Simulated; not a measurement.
# Fe8N (Fm-3m): equation of state

One table from this session's results is given with a row withheld; the runs are named, their logs left out.

Method: DFT PBE, scalar-relativistic, plane waves, PAW.

Spin polarisation is switched off on purpose; where the compound carries moments, volume, stiffness and gap are then not the real material's.

## The starting structure

It takes space group Fm-3m (No. 225, cubic). Conventional cell: a = 7.078 Å, b = 7.078 Å, c = 7.078 Å, α = 90.00°, β = 90.00°, γ = 90.00°. Around Fe (site symmetry -43m) lie 12 Fe at 2.50 Å. Fe (site symmetry 4mm) is surrounded by 1 N at 1.87 Å. N (site symmetry m-3m) has 6 Fe at 1.87 Å as nearest neighbours.

Coordinates:

```cif
data_structure
_symmetry_space_group_name_H-M 'Fm-3m'
_symmetry_Int_Tables_number 225
_cell_length_a 7.0777
_cell_length_b 7.0777
_cell_length_c 7.0777
_cell_angle_alpha 90.000
_cell_angle_beta 90.000
_cell_angle_gamma 90.000
_cell_volume 354.55
loop_
_atom_site_label
_atom_site_type_symbol
_atom_site_symmetry_multiplicity
_atom_site_Wyckoff_symbol
_atom_site_fract_x
_atom_site_fract_y
_atom_site_fract_z
_atom_site_occupancy
Fe1 Fe 8 c 0.25000 0.75000 0.25000 1
Fe2 Fe 24 e 0.00000 0.00000 0.26437 1
N1 N 4 a 0.00000 0.00000 0.00000 1
```

This cell comes from an earlier session at PBE: 9.849 Å³/atom at -0.01 GPa, on a 10×10×10 mesh.

Volume factors to run: 0.980, 1.020, 0.960, 1.040.

The first run:

File input.yaml:

```yaml
crystal:
  lattice:
    - [-2.4855557942, 2.4855557942, 3.5151067143]
    - [2.4855557942, -2.4855557942, 3.5151067143]
    - [2.4855557942, 2.4855557942, -3.5151067143]
  atoms:
    - { symbol: Fe, position: [0.25, 0.75, 0.5] }
    - { symbol: Fe, position: [0.2643674199, 0.2643674199, 0.0] }
    - { symbol: Fe, position: [0.7356325801, 0.7356325801, 0.0] }
    - { symbol: Fe, position: [0.2643674199, 0.2643674199, 0.5287348398] }
    - { symbol: Fe, position: [0.2643674199, 0.7356325801, 0.0] }
    - { symbol: Fe, position: [0.7356325801, 0.2643674199, 0.0] }
    - { symbol: Fe, position: [0.7356325801, 0.7356325801, 0.4712651602] }
    - { symbol: Fe, position: [0.75, 0.25, 0.5] }
    - { symbol: "N", position: [0.0, 0.0, 0.0] }
basis:
  ecutwfc: 420
  ecutrho_ratio: 4
kpoints:
  mp_grid: { grid: [10, 10, 10] }
hamiltonian:
  xc: pbe
scf:
  occupations: { method: gaussian, width: 0.05 }
output:
  forces: true
  stress: true
  eigenvalues: true
relax:
  f_tol: 0.01
  max_steps: 40
```

Started as:

```bash
dft run input.yaml --threads 2 --pin off --max-ram 5120MiB --backend cpu --events-out ev --progress --plain --runs-dir out
```

Among the steps run: Scaling the volume by 0.980; Volume × 1.020; Scaling the volume by 0.960; At 1.040 of the relaxed volume.

One of the session's tables, all rows but one given; the rest of the session is left out.

It belongs to the step «The fit». 

```
volume (Å³/atom)  energy (meV/atom)  pressure (GPa)
           9.455              15.33           13.02
           9.652                  ?               ?
           9.849               0.00           -0.01
          10.046               3.49           -5.51
          10.243              13.38          -10.43
```

Estimate the missing values for volume (Å³/atom) = 9.652.

Worked estimate for «energy (meV/atom)». A straight line through the neighbours (9.455, 15.33) and (9.849, 0.00) gives 15.33 + (0.00 − 15.33) × (9.652 − 9.455) / (9.849 − 9.455) = 7.67; a parabola fitted to 3 rows on both sides gives 3.95.

As computed: energy (meV/atom): 3.67; pressure (GPa): 6.15. In «energy (meV/atom)» the line misses by +4.00 and the parabola by +0.28.

To keep in mind: Warnings in the runs' records: stress scf threshold loose.

Timing: 5 of the runs behind this (inputs of 9 atoms) needed 48 s to 1.9 min of wall time each (median 62 s), on 2 threads of Intel Xeon at 2.5 GHz (Skylake/Cascade Lake). The hosts were shared, and the program was a development build.
